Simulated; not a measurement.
## YCuTe2: frozen normal mode

Method: DFT PBE, scalar-relativistic, plane waves, PAW. Settings: plane waves to 420 eV, k-mesh 9×9×4 (Γ-centred), Gaussian smearing 0.05 eV. No spin polarisation. Energies are free energies at this smearing, counted from the undisturbed cell; pressure is positive in compression.

Reference structure (relaxed at this level; it needn't be the usual structure):

```xyz
4
Lattice="4.3652 0.0000 0.0000 -2.1826 3.7804 0.0000 0.0000 0.0000 6.9137" Properties=species:S:1:pos:R:3 pbc="T T T"
Y     4.3652    0.0000    6.8498
Cu    0.0000    2.5202    2.5141
Te    0.0000    2.5202    5.1523
Te    2.1826    1.2601    1.8417
```

A zone-centre mode of this cell is frozen in: each atom moves by x times its row below, so x is the largest displacement.
```
atom ux uy uz
  Y1  -0.383  -0.383  0.000
 Cu2   0.707   0.707  0.000
 Te3  -0.540  -0.540  0.000
 Te4   0.455   0.455  0.000
```

```
  x (Å)  ΔE (meV/cell)
-0.3000          181.0
-0.2250           97.1
-0.1500           41.3
-0.0750           10.0
 0.0000            0.0
 0.0750            9.4
 0.1500           37.0
 0.2250           82.4
 0.2625          111.9
 0.3000          145.9
```

Problem. Predict the force along the mode (eV/Å) at each point.

Solution.
```
  x (Å) force along the mode (eV/Å)
-0.3000                         1.32
-0.2250                         0.92
-0.1500                         0.57
-0.0750                         0.27
 0.0000                         0.00
 0.0750                        -0.25
 0.1500                        -0.49
 0.2250                        -0.72
 0.2625                        -0.85
 0.3000                        -0.97
```

Cost: 10 runs of about 4.8 core-minutes in all, on Intel Xeon 6975P-C (Granite Rapids) (shared hosts).